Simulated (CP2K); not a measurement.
NbC (Niobocarbide) under changes of volume

One of the cells (11.158 Å³/atom); the others are scaled copies at fixed shape and fractional positions:

```
CELL_PARAMETERS angstrom
3.16013 0.00000 0.00000
1.58007 2.73675 0.00000
1.58007 0.91225 2.58024
ATOMIC_POSITIONS crystal
Nb 0.00000 0.00000 0.00000
C 0.50000 0.50000 0.50000
```

- Program: CP2K 2026.2
- Functional: LDA
- Potentials or basis: GTH_POTENTIALS Nb GTH-PADE-q13, C GTH-PADE-q4; TZVP-MOLOPT-PBE-GTH basis
- Density cutoff: 6123 eV
- k mesh: 10 × 10 × 10
- Occupations: fermi-dirac, width 0.1 eV
- Spin: no spin polarisation

| volume (Å³/atom) | energy over the lowest point (meV/atom) | pressure (GPa) |
| --- | --- | --- |
| 10.488 | 17.95 | 14.4 |
| 10.711 | 3.70 | 6.4 |
| 10.934 | 0.00 | -0.7 |
| 11.158 | ? | ? |
| 11.381 | 19.95 | -12.9 |
| 11.604 | 41.78 | -18.1 |
| 11.827 | 70.43 | -22.7 |

What does the run at 11.158 Å³/atom give?

Energy over the lowest point 5.74 meV/atom; pressure -7.2 GPa.

Worked out: A Birch-Murnaghan fit of order 3 (a polynomial in V^(-2/3)) to the other rows has its minimum at 10.91 Å³/atom with B0 = V·E''(V) = 336 GPa and B' = 4.3. It gives 5.74 meV/atom at 11.158 Å³/atom, against the run's 5.74, and -dE/dV = -7.3 GPa, against -7.2.

Energies are extrapolated to zero smearing.

Caveats: the basis of atomic orbitals isn't converged, which shifts pressures, moduli and gaps.

Timing: 7 timed runs behind this (LDA single point; inputs of 2 atoms) took 58 to 83 s of wall time each (median 75 s), on one thread of Intel Xeon 6975P-C (Granite Rapids). Launch command: `OMP_NUM_THREADS=1 cp2k.psmp -i nbc_eos.inp -o nbc_eos.out`. The hosts were shared, so the times are rough.
